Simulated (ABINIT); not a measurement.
**TiRh: single point with PBEsol**

Crystal: TiRh.

```
Rh Ti
1.0
     2.98800    0.00000    0.00000
     0.00000    2.98800    0.00000
     0.00000    0.00000    3.35000
Rh Ti
1 1
Direct
  0.00000 0.00000 0.00000
  0.50000 0.50000 0.50000
```

| Quantity | Value |
| --- | --- |
| Program | ABINIT 10.8.3 (patched build) |
| Task | single point |
| Functional | PBEsol |
| Potentials or basis | JTH PAW PBE v2.0 |
| Cutoff | 517 eV |
| k mesh | 9 × 9 × 8 |
| Occupations | fermi-dirac, width 0.05 eV |
| Spin | no spin polarisation |

| Property | Result |
| --- | --- |
| Pressure | -6.4 GPa |
| Band gap on the k mesh | none (metal or under the smearing width) |
| Valence electrons inside the program's atomic spheres | Rh 14.92; Ti 10.17 |

Stress tensor (GPa, compression positive):
```
-7.44  0.00  0.00
 0.00 -7.44  0.00
 0.00  0.00 -4.43
```

Levels at points of the mesh, in eV from the Fermi level:
```csv
k point,band 12,band 13,band 14,band 15,band 16,band 17
"(0.00, 0.00, 0.00)",-2.42,-2.42,-1.75,0.33,1.24,2.54
"(0.00, 0.00, 0.50)",-2.23,-2.23,-1.34,-1.25,-0.44,0.78
```

It took 56 s on 1 thread of Arm Neoverse V2 (shared host), peak memory 0.12 GiB.

Caveat: the PAW data sets were made with another functional, which shifts forces and pressure a little.
